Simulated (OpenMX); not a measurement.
# TaRu (Cmmm) in OpenMX: notebook, part 2 of 2

OpenMX 3.8.5. The steps go on from the part before.

### Step 5. Single point, PBE

This run uses another cell than the first one, of 16.77 Å³/atom, 1.129 times its volume.

Input file TaRu.dat:

```
System.CurrrentDirectory             ./
System.Name                          TaRu
DATA.PATH                            ./DFT_DATA13
level.of.stdout                      1
level.of.fileout                     1
Species.Number                       2
<Definition.of.Atomic.Species
  Ta  Ta7.0-s3p2d2f1         Ta_PBE13
  Ru  Ru7.0-s3p2d2           Ru_PBE13
Definition.of.Atomic.Species>

Atoms.Number                         2
Atoms.SpeciesAndCoordinates.Unit     FRAC
<Atoms.SpeciesAndCoordinates
    1  Ta    0.5000000000    0.5000000000    0.5000000000   6.500  6.500
    2  Ru    0.0000000000    0.0000000000    0.0000000000   7.000  7.000
Atoms.SpeciesAndCoordinates>

Atoms.UnitVectors.Unit               Ang
<Atoms.UnitVectors
     1.6872044400   -2.3884452600    0.0000000000
     1.6872044400    2.3884452600    0.0000000000
     0.0000000000    0.0000000000    4.1624230000
Atoms.UnitVectors>

scf.XcType                           GGA-PBE
scf.SpinPolarization                 off
scf.ElectronicTemperature            580.226
scf.energycutoff                     400.0
scf.maxIter                          100
scf.EigenvalueSolver                 band
scf.Kgrid                            7 7 5
scf.Mixing.Type                      rmm-diisk
scf.Init.Mixing.Weight               0.05
scf.Min.Mixing.Weight                0.001
scf.Max.Mixing.Weight                0.3
scf.Mixing.History                   25
scf.Mixing.StartPulay                8
scf.criterion                        1.0e-8
scf.stress.tensor                    on
MD.Type                              nomd
```

Potentials or basis: OpenMX 2013 PBE set, Ta7.0-s3p2d2f1, Ru7.0-s3p2d2, grid cutoff 400 Ry.

On the command line:

```sh
openmx TaRu.dat -nt 1 > TaRu.std
```

TaRu.out:

```text
Required cutoff energy (Ryd) for 3D-grids = 400.0000
      Used cutoff energy (Ryd) for 3D-grids = 372.5715, 372.5715, 398.7950
  Num. of grids of a-, b-, and c-axes = 32, 32, 50

  Num.Grid1.    32
  Num.Grid2.    32
  Num.Grid3.    50

  Cell_Volume =    226.389206632977 (Bohr^3)
  GridVol     =      0.004421664192 (Bohr^3)
  Cell vectors (bohr) of the grid cell (gtv)
    gtv_a =  0.099636064947, -0.141047096254,  0.000000000000
    gtv_b =  0.099636064947,  0.141047096254,  0.000000000000
    gtv_c =  0.000000000000,  0.000000000000,  0.157316778371
    |gtv_a| =  0.172689399790
    |gtv_b| =  0.172689399790
    |gtv_c| =  0.157316778371

***********************************************************

[... 229 lines left out ...]
  pz          1    0.105427941  0.105427941   0.210855882   0.000000000
   sum over m      0.324104631  0.324104631   0.648209261   0.000000000
   sum over m+mul  3.309141641  3.309141641   6.618283283   0.000000000
  d3z^2-r^2   0    0.657650289  0.657650289   1.315300578   0.000000000
  dx^2-y^2    0    0.734277915  0.734277915   1.468555830   0.000000000
  dxy         0    0.660976855  0.660976855   1.321953710   0.000000000
  dxz         0    0.765741395  0.765741395   1.531482789   0.000000000
  dyz         0    0.667615400  0.667615400   1.335230799   0.000000000
   sum over m      3.486261853  3.486261853   6.972523706   0.000000000
  d3z^2-r^2   1   -0.005315677 -0.005315677  -0.010631353   0.000000000
  dx^2-y^2    1   -0.006732476 -0.006732476  -0.013464952   0.000000000
  dxy         1   -0.011535066 -0.011535066  -0.023070131   0.000000000
  dxz         1   -0.001567023 -0.001567023  -0.003134046   0.000000000
  dyz         1   -0.009821264 -0.009821264  -0.019642529   0.000000000
   sum over m     -0.034971506 -0.034971506  -0.069943011   0.000000000
   sum over m+mul  3.451290348  3.451290348   6.902580695   0.000000000

***********************************************************
       xyz-coordinates (Ang) and forces (Hartree/Bohr)
***********************************************************

<coordinates.forces
  2
    1    Ta     1.68720   0.00000   2.08121  -0.000000000130 -0.000000000000 -0.000000000000
    2    Ru     0.00000   0.00000   0.00000   0.000000000129 -0.000000000000  0.000000000000
coordinates.forces>

***********************************************************
       Fractional coordinates of the final structure
***********************************************************

     1     Ta     0.50000000000000   0.50000000000000   0.50000000000000
     2     Ru     0.00000000000000   0.00000000000000   0.00000000000000
```

What came out:

```
Free energy            : -3804.2703 eV
Pressure               : -8.5 GPa
Band gap on the k mesh : none (metal or under the smearing width)
Mulliken charges       : Ta +0.09; Ru -0.09 e
```

Caveat: Mulliken charges move with the basis; the basis of atomic orbitals isn't converged, which shifts pressures, moduli and gaps. The run has no spin-orbit coupling, so splittings on Ta are missing.

### Step 6. Single point, PBE

This run uses another cell than the first one, of 17.44 Å³/atom, 1.174 times its volume.

TaRu.dat, as its differences from that of step 5:

```diff
@@ -20,4 +20,4 @@
 <Atoms.UnitVectors
-     1.6872044400   -2.3884452600    0.0000000000
-     1.6872044400    2.3884452600    0.0000000000
+     1.7202868800   -2.4352775200    0.0000000000
+     1.7202868800    2.4352775200    0.0000000000
      0.0000000000    0.0000000000    4.1624230000
```

Potentials or basis: OpenMX 2013 PBE set, Ta7.0-s3p2d2f1, Ru7.0-s3p2d2, grid cutoff 400 Ry.

On the command line:

```sh
openmx TaRu.dat -nt 1 > TaRu.std
```

Results (log left out):

| Item | Value |
| --- | --- |
| Free energy | -3804.1664 eV |
| Pressure | -15.6 GPa |
| Band gap on the k mesh | none (metal or under the smearing width) |
| Mulliken charges | Ta +0.11; Ru -0.11 e |

Levels at points of the mesh, in eV from the Fermi level:
```tsv
k point	band 11	band 12	band 13	band 14	band 15	band 16
(0.00, 0.00, 0.00)	-2.66	-1.55	-0.41	-0.03	1.14	2.58
```

Caveat: Mulliken charges move with the basis; the basis of atomic orbitals isn't converged, which shifts pressures, moduli and gaps. Spin-orbit coupling is left out, which matters for the levels of Ta.

### Step 7. The reference run

An earlier run on the cell as given: functional PBE; potentials or basis OpenMX 2013 PBE set, Ta7.0-s3p2d2f1, Ru7.0-s3p2d2, grid cutoff 400 Ry; k mesh 11 × 11 × 7; occupations fermi-dirac, width 0.05 eV; no spin polarisation.

* Pressure: -0.3 GPa
* Band gap on the k mesh: none (metal or under the smearing width)
* Mulliken charges: Ta +0.07; Ru -0.07 e

### Step 8. Overview

```csv
cell,k mesh,gap on the mesh (eV),pressure (GPa)
"Cmmm, 14.86 Å³/atom",7 × 7 × 5,none,22.8
"Cmmm, 15.48 Å³/atom",7 × 7 × 5,none,10.3
"Cmmm, 16.12 Å³/atom",7 × 7 × 5,none,0.0
"Cmmm, 16.77 Å³/atom",7 × 7 × 5,none,-8.5
"Cmmm, 17.44 Å³/atom",7 × 7 × 5,none,-15.6
"Cmmm, 16.12 Å³/atom",11 × 11 × 7,none,-0.3
```

Alike in all rows: task single point; level PBE; potentials or basis OpenMX 2013 PBE set, Ta7.0-s3p2d2f1, Ru7.0-s3p2d2, grid cutoff 400 Ry; no spin polarisation; smearing fermi-dirac 0.05 eV.

Caveats: the basis of atomic orbitals isn't converged, which shifts pressures, moduli and gaps.

Total energies depend on the potentials used, so only differences within one code and one set of settings carry meaning.
